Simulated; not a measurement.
CH2F2 on a (001) slab of Ti (P6_3/mmc (No. 194)), 4 planes, outer planes Ti (top) and Ti (bottom), 1 a cell of 28.9 Å², relaxed and still whole (its atoms last):

```yaml
crystal:
  lattice:
    - [5.77293, 0.00000, 0.00000]
    - [-2.88646, 4.99950, 0.00000]
    - [0.00000, 0.00000, 26.75142]
  atoms:
    - { symbol: Ti, position: [0.33333, 0.16667, 0.29905] }
    - { symbol: Ti, position: [0.33333, 0.66667, 0.29905] }
    - { symbol: Ti, position: [0.83333, 0.16667, 0.29905] }
    - { symbol: Ti, position: [0.83333, 0.66667, 0.29905] }
    - { symbol: Ti, position: [0.16667, 0.33333, 0.38454] }
    - { symbol: Ti, position: [0.16667, 0.83333, 0.38454] }
    - { symbol: Ti, position: [0.66667, 0.33333, 0.38454] }
    - { symbol: Ti, position: [0.66667, 0.83333, 0.38454] }
    - { symbol: Ti, position: [0.32882, 0.15861, 0.47439] }
    - { symbol: Ti, position: [0.32922, 0.67102, 0.47470] }
    - { symbol: Ti, position: [0.83423, 0.16779, 0.46980] }
    - { symbol: Ti, position: [0.84258, 0.67195, 0.47407] }
    - { symbol: Ti, position: [0.15684, 0.32770, 0.55338] }
    - { symbol: Ti, position: [0.16644, 0.83503, 0.56787] }
    - { symbol: Ti, position: [0.67108, 0.32991, 0.55230] }
    - { symbol: Ti, position: [0.67279, 0.84339, 0.55269] }
    - { symbol: F, position: [0.18230, 0.84269, 0.65191] }
    - { symbol: C, position: [0.41911, 0.00439, 0.68044] }
    - { symbol: F, position: [0.34146, 0.96705, 0.72885] }
    - { symbol: H, position: [0.49288, 0.21231, 0.66861] }
    - { symbol: H, position: [0.55615, 0.92845, 0.67264] }
```

All numbers below come from DFT PBE+D3(BJ), scalar-relativistic, plane waves, PAW. Cutoff 420 eV; k points 4×4×1 on the computed 21-atom cell (Γ-centred); Gaussian smearing, width 0.10 eV; no spin polarisation. The cell repeats along c with a dipole correction in the vacuum.

It binds with 0.36 eV a molecule against the clean slab and the free molecule (no zero-point or thermal terms); its shortest contact is F–Ti 2.25 Å. Take first-order desorption with no barrier to adsorption, no reaction on the face and an assumed prefactor of 10^13 s⁻¹.

(1) How long does a molecule stay at 473 K?

(2) Where does its peak lie in a desorption experiment heated at 5 K/s?

(3) Is this physisorption or chemisorption?

Spin polarisation was left out, and a magnetic state may lie lower.

Answers

(1) τ = ν⁻¹·exp(E/k_BT) with k_BT = 0.0408 eV: E/k_BT = 8.8, so τ ≈ 7×10^-10 s. At about one hit a site a second (10⁻⁶ mbar) the coverage is near τ × 1 s⁻¹, so a layer needs more than atmospheric pressure.

(2) The peak obeys E/(k_B·T_p²) = (ν/β)·exp(−E/k_BT_p). Solving gives T_p ≈ 140 K (E/k_BT_p = 29.9). An error of 0.1 eV in E moves it by about 39 K, and larger molecules have larger prefactors, which lowers it.

(3) The tightest contact, F–Ti 2.25 Å, is 1.04 times the sum of covalent radii, and deformation and lateral interaction add up to +0.17 eV. This is chemisorption.

Wall-clock times, where recorded: PBE+D3(BJ) cell relaxation (2 atoms), 6.2 s; PBE+D3(BJ) single point (3 runs, 5 to 21 atoms), 3.4 to 23 s each; PBE+D3(BJ) relaxation (4 runs, 5 to 21 atoms), 15 s to 19 min each. They ran on 4 threads of various Arm Neoverse and Intel Xeon processors. Launch command of the longest: `dft run input.yaml --threads 4 --pin off --max-ram 10240MiB --backend cpu --events-out ev --progress --plain --runs-dir out`. The times give a sense of scale, and aren't a controlled comparison. The hosts were shared with other jobs. The program was a development build.
